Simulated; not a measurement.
ZnO: the effect of functional

ZnO:

```xyz
4
Lattice="3.3312 0.0000 0.0000 -1.6656 2.8849 0.0000 0.0000 0.0000 7.2243" Properties=species:S:1:pos:R:3 pbc="T T T"
Zn    0.0000    0.0000    1.8061
Zn    0.0000    0.0000    5.4182
O     1.6656    0.9616    5.4182
O     0.0000    1.9233    1.8061
```

Measurements of this composition are mostly on another form, of space group No. 186.

The cell isn't the ideal one: volume scaled by 1.04.

Alike in all runs:

* Program: an electronic-structure code
* Task: single point
* Potentials or basis: all-electron LAPW, scalar-relativistic
* Cutoff: 419 eV (chosen from the basis error)
* Basis error allowed: 0.002 eV/atom
* k mesh: 9 × 9 × 4
* Occupations: fermi-dirac, width 0.05 eV
* Spin: no spin polarisation

Task: One run gave: gap on the mesh 1.15 eV; pressure -7.4 GPa. Which functional did it use?
A. LDA
B. r2SCAN
C. PBEsol

Result: B.

```csv
functional,gap on the mesh (eV),pressure (GPa)
LDA,0.75,-10.7
PBEsol,0.77,-7.4
r2SCAN,1.15,-7.4
```

Caveats: an odd mesh through Γ misses points on the zone boundary, where band edges often lie.

Wall time of the runs with 4 atoms in the input: PBEsol single point, 19 s; LDA single point, 20 s; r2SCAN single point, 21 s. They ran on 2 threads of Arm Neoverse V2. The times give a sense of scale, and aren't a controlled comparison. The hosts were shared with other jobs. The program was a development build.
